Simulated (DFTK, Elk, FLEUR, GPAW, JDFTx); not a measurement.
LiCl: energy against volume and a worked fit

```xyz
2
Lattice="0.0000 2.5648 2.5648 2.5648 0.0000 2.5648 2.5648 2.5648 0.0000" Properties=species:S:1:pos:R:3 pbc="T T T"
Cl    2.5648    2.5648    2.5648
Li    0.0000    0.0000    0.0000
```

The cell was scaled at fixed shape and fractions and run with FLEUR, all-electron, FLAPW; PBEsol, k mesh 9 × 9 × 9 on the cell of 2 atoms, fermi-dirac occupations of 0.05 eV, no spin polarisation, no spin-orbit coupling. Energies are those that the program minimises, any entropy of the smearing included.

```csv
V (Å³/atom),energy over the lowest row (meV/atom)
15.8589,0.937
16.1963,0.000
16.5337,0.614
16.8712,2.617
17.2086,5.867
17.5460,?
17.8834,15.580
```

Task: Fit the third-order Birch-Murnaghan form, give V0, B0 and B′, and predict the energy left open.

Result: With y = (V0/V)^(2/3), E = E0 + (9 V0 B0/16) [(y - 1)³ B′ + (y - 1)² (6 - 4y)]. Least squares through the rows shown give V0 = 16.2253 Å³/atom, E0 = -0.007 meV, B0 = 35.08 GPa (1 eV/Å³ = 160.218 GPa) and B′ = 4.37, with a largest miss of 0.004 meV. At V = 17.5460 the form with these constants gives 10.223 meV; the run gave 10.221 meV an atom. Other set-ups at this level, from all their volumes (Å³/atom, GPa): DFTK, PseudoDojo SR PBEsol 0.4.1 standard (PBEsol): V0 16.225, B0 35.13; Elk, all-electron APW+lo, large basis: V0 16.228, B0 35.04; GPAW, PAW data sets generated for this functional: V0 16.287, B0 34.96; JDFTx, PseudoDojo-SR-PBEsol-0.4.1-standard: V0 16.224, B0 35.12.

Wall times with 2 atoms in the input, where recorded: PBEsol equation of state in GPAW, 42 s on one thread of Intel Xeon 6975P-C (Granite Rapids). Each time covers all that its run computed. The hosts were shared with other jobs.
